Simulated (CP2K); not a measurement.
Set up this calculation in CP2K 2026.2, as the native input.

| Property | Result |
| --- | --- |
| Task | band structure |
| Functional | PBE |
| Potentials or basis | POTENTIAL_UZH P GTH-PBE-q5, Al GTH-PBE-q3; TZVP-MOLOPT-PBE-GTH basis |
| Density cutoff | 6123 eV |
| k mesh | 8 × 8 × 8 |
| Occupations | fermi-dirac, width 0.05 eV |
| Spin | no spin polarisation |
| SCF solver | diagonalisation with k points |
| Quickstep method | GPW |
| EPS_DEFAULT | 1.0E-9 |
| EPS_SCF | 1.0E-6 |
| MAX_SCF | 100 |
| SCF_GUESS | ATOMIC |
| k points reduced by the point group | yes |
| Mesh centred on Gamma | yes |
| CHOLESKY | OFF |
| EPS_EIGVAL | 1.0E-7 |
| MIXING METHOD | BROYDEN_MIXING |
| MIXING ALPHA | 0.4 |
| NBUFFER | 8 |
| NGRIDS | 5 |
| Basis sets | P TZVP-MOLOPT-PBE-GTH-q5, Al TZVP-MOLOPT-PBE-GTH-q3 |
| Potentials | P GTH-PBE-q5 of POTENTIAL_UZH, Al GTH-PBE-q3 of POTENTIAL_UZH |
| ADDED_MOS | [10] |
| Points a segment of the path (NPOINTS) | 6 |
| Bands added on the path | 4 |
| REL_CUTOFF (Ry) | 60 Ry |
| MIXING BETA (1/bohr) | 1.5 1/bohr |
| CUTOFF of the grids | 450 Ry |

Crystal: AlP.

```
P Al
1.0
     3.85444    0.00000    0.00000
     1.92722    3.33804    0.00000
     1.92722    1.11268    3.14714
P Al
1 1
Direct
  0.75000 0.75000 0.75000
  0.00000 0.00000 0.00000
```

The input as run:

alp_bands.inp

```
&GLOBAL
  PROJECT alp_bands
  RUN_TYPE ENERGY_FORCE
  PRINT_LEVEL LOW
&END GLOBAL
&FORCE_EVAL
  METHOD QS
  STRESS_TENSOR ANALYTICAL
  &DFT
    BASIS_SET_FILE_NAME BASIS_MOLOPT_UZH
    POTENTIAL_FILE_NAME POTENTIAL_UZH
    &MGRID
      CUTOFF 450
      REL_CUTOFF 60
      NGRIDS 5
    &END MGRID
    &QS
      METHOD GPW
      EPS_DEFAULT 1.0E-9
    &END QS
    &KPOINTS
      SCHEME MONKHORST-PACK 8 8 8
      GAMMA_CENTERED T
      SYMMETRY T
      SYMMETRY_BACKEND SPGLIB
    &END KPOINTS
    &SCF
      SCF_GUESS ATOMIC
      EPS_SCF 1.0E-6
      MAX_SCF 100
      ADDED_MOS 10
      CHOLESKY OFF
      EPS_EIGVAL 1.0E-7
      &DIAGONALIZATION ON
        ALGORITHM STANDARD
      &END DIAGONALIZATION
      &MIXING ON
        METHOD BROYDEN_MIXING
        ALPHA 0.4
        BETA 1.5
        NBUFFER 8
      &END MIXING
      &SMEAR ON
        METHOD FERMI_DIRAC
        ELECTRONIC_TEMPERATURE [K] 580.226
      &END SMEAR
    &END SCF
    &XC
      &XC_FUNCTIONAL
        &GGA_X_PBE
        &END GGA_X_PBE
        &GGA_C_PBE
        &END GGA_C_PBE
      &END XC_FUNCTIONAL
    &END XC
    &PRINT
      &KPOINTS ON
      &END KPOINTS
      &MULLIKEN ON
      &END MULLIKEN
      &MO ON
        ENERGIES T
        OCCUPATION_NUMBERS T
        &EACH
          QS_SCF 0
        &END EACH
        ADD_LAST NUMERIC
      &END MO
      &BAND_STRUCTURE
        FILE_NAME bands.bs
        ADDED_MOS 4
        &KPOINT_SET
          UNITS B_VECTOR
          NPOINTS 6
          SPECIAL_POINT GAMMA 0.00000000 0.00000000 0.00000000
          SPECIAL_POINT X 0.50000000 0.00000000 0.50000000
          SPECIAL_POINT W 0.50000000 0.25000000 0.75000000
          SPECIAL_POINT K 0.37500000 0.37500000 0.75000000
          SPECIAL_POINT GAMMA 0.00000000 0.00000000 0.00000000
          SPECIAL_POINT L 0.50000000 0.50000000 0.50000000
          SPECIAL_POINT U 0.62500000 0.25000000 0.62500000
          SPECIAL_POINT W 0.50000000 0.25000000 0.75000000
          SPECIAL_POINT L 0.50000000 0.50000000 0.50000000
          SPECIAL_POINT K 0.37500000 0.37500000 0.75000000
        &END KPOINT_SET
        &KPOINT_SET
          UNITS B_VECTOR
          NPOINTS 6
          SPECIAL_POINT U 0.62500000 0.25000000 0.62500000
          SPECIAL_POINT X 0.50000000 0.00000000 0.50000000
        &END KPOINT_SET
      &END BAND_STRUCTURE
    &END PRINT
  &END DFT
  &SUBSYS
    &CELL
      A 3.8544390642 0.0000000000 0.0000000000
      B 1.9272195321 3.3380421470 0.0000000000
      C 1.9272195321 1.1126807157 3.1471363174
      PERIODIC XYZ
    &END CELL
    &COORD
      SCALED
      P   0.7500000000 0.7500000000 0.7500000000
      Al  0.0000000000 0.0000000000 0.0000000000
    &END COORD
    &KIND P
      BASIS_SET TZVP-MOLOPT-PBE-GTH-q5
      POTENTIAL GTH-PBE-q5
    &END KIND
    &KIND Al
      BASIS_SET TZVP-MOLOPT-PBE-GTH-q3
      POTENTIAL GTH-PBE-q3
    &END KIND
    &PRINT
      &ATOMIC_COORDINATES ON
      &END ATOMIC_COORDINATES
      &CELL ON
      &END CELL
      &SYMMETRY ON
      &END SYMMETRY
    &END PRINT
  &END SUBSYS
  &PRINT
    &FORCES ON
    &END FORCES
    &STRESS_TENSOR ON
    &END STRESS_TENSOR
  &END PRINT
&END FORCE_EVAL
```

Potentials or basis: POTENTIAL_UZH P GTH-PBE-q5, Al GTH-PBE-q3; TZVP-MOLOPT-PBE-GTH basis.

Launch:

```sh
$ OMP_NUM_THREADS=1 cp2k.psmp -i alp_bands.inp -o alp_bands.out
```

It gave:

```json
{
 "Pressure": "2.8 GPa",
 "Band gap on the k mesh": "1.64 eV, indirect (least direct gap 3.35 eV)",
 "Band gap along the path": "1.64 eV, indirect (least direct gap 3.35 eV)",
 "Mulliken charges": "P -0.57; Al +0.57 e"
}
```

Caveat: Mulliken charges move with the basis; the basis of atomic orbitals isn't converged, which shifts pressures, moduli and gaps.

Run time: 24 s on 1 thread of Arm Neoverse V1, on a shared host, peak memory 0.27 GiB.
